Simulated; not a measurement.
# Compressing Ta$_{2}$Ni: a fit and a missing row

Ta$_{2}$Ni, I4/mcm, a = 6.161 Å, c = 4.809 Å. The structure is a COD entry; whether it is the stable form wasn't checked. The program: PBEsol, PAW, 420 eV, Γ-centred 10×10×10 mesh on 6 atoms, Gaussian smearing 0.10 eV; no spin polarisation. Shape and atoms are relaxed at each volume; pressure is positive in compression.

| V (Å³/atom) | P (GPa) |
| --- | --- |
| 13.389 | 38.50 |
| 13.845 | ? |
| 14.302 | 16.35 |
| 14.758 | 7.55 |
| 15.215 | -0.01 |
| 15.671 | -6.50 |
| 16.128 | -12.07 |
| 16.736 | -18.28 |

Question: Take V0 = 15.215 Å³/atom, count pressures from its P0 = -0.01 GPa, fit the third-order Birch–Murnaghan form to the other rows, and predict the missing pressure.

Answer: With the Eulerian strain f = ½[(V0/V)^(2/3) − 1] and y = (P − P0)/[3f(1 + 2f)^(5/2)], the form is the line y = B0 + 1.5 B0 (B0′ − 4) f. Rows (f, y): 0.04448, 233.2; 0.02106, 233.6; 0.01027, 233.2; -0.00975, 233.1; -0.01905, 232.5; -0.03077, 232.0. Means f = 0.002707, y = 232.93; Σ(Δf)² = 0.003888, ΣΔfΔy = 0.06399; the slope is their ratio. y = 232.9 + 16.46 f GPa, so B0 = 232.9 GPa and B0′ = 4 + 2 × (16.46)/(3 × 232.9) = 4.05. At V = 13.845, f = 0.03246, y = 233.43 and P = 26.59 GPa. The run gave 26.58 GPa, so the fit is 0.01 GPa too high, within the rms miss on the fitted rows (0.03 GPa).

Spin–orbit coupling is left out, which can shift energies with elements as heavy as these.

Wall time of the runs with 6 atoms in the input, where recorded: PBEsol fixed-volume relaxation (7 runs), 1.9 to 2.4 min each; PBEsol cell relaxation, 3.4 min. They ran on one thread of Arm Neoverse V1. Launch command: `dft run input.yaml --threads 1 --pin off --max-ram 2560MiB --backend cpu --events-out ev --progress --plain --runs-dir out`. This isn't a like-for-like benchmark. The hosts were shared, and the program was a development build.
